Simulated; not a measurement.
Crystal: Ti2Sn.

```xyz
6
Lattice="4.6530 0.0000 0.0000 -2.3265 4.0296 0.0000 0.0000 0.0000 5.7000" Properties=species:S:1:pos:R:3 pbc="T T T"
Sn    2.3265    1.3432    4.2750
Sn    0.0000    2.6864    1.4250
Ti    0.0000    0.0000    2.8500
Ti    0.0000    0.0000    0.0000
Ti    2.3265    1.3432    1.4250
Ti    0.0000    2.6864    4.2750
```

| Quantity | Value |
| --- | --- |
| Program | unnamed code |
| Task | relaxation of cell and atoms |
| Functional | r2SCAN |
| Potentials or basis | built-in PAW |
| Cutoff | 500 eV (not typed: the program's choice for these potentials) |
| k mesh | 7 × 7 × 5 |
| Occupations | fermi-dirac, width 0.05 eV |
| Spin | no spin polarisation |

At the start: volume 17.81 Å³/atom.

Where does the relaxation end?

It ends after 4 steps and the volume is 18.14 Å³/atom (+1.9 %); space group P6_3/mmc (No. 194, to 0.05 Å).

Step by step:
```
step  energy change (eV)  largest force (eV/Å)  volume (Å³)
   1              0.0000                0.0000       106.87
   2             -0.0657                0.0000       109.04
   3             -0.0660                0.0000       108.86
   4             -0.0669                0.0000       108.86
```

Final structure:
```
Sn Ti
1.0
     4.73068    0.00000    0.00000
    -2.36534    4.09689    0.00000
     0.00000    0.00000    5.61677
Sn Ti
2 4
Direct
  0.66667 0.33333 0.75000
  0.33333 0.66667 0.25000
  0.00000 0.00000 0.50000
  0.00000 0.00000 0.00000
  0.66667 0.33333 0.25000
  0.33333 0.66667 0.75000
```

Caveat: the plane-wave basis is chosen anew once the cell has moved, so the energies of steps on either side of that aren't comparable; the PAW data sets come from PBE, with cores solved anew for the run's functional, which leaves a small shift of forces and pressure.

The r2SCAN cell relaxation behind this (6 atoms in its input) took 92 s on 2 threads of Intel Xeon at 2.5 GHz (Skylake/Cascade Lake), with a peak memory of 0.76 GiB. Command: `dft run input.yaml --threads 2 --pin off --max-ram 5632MiB --backend cpu --events-out ev --progress --plain --runs-dir out`. The host was shared with other jobs. The program was a development build.
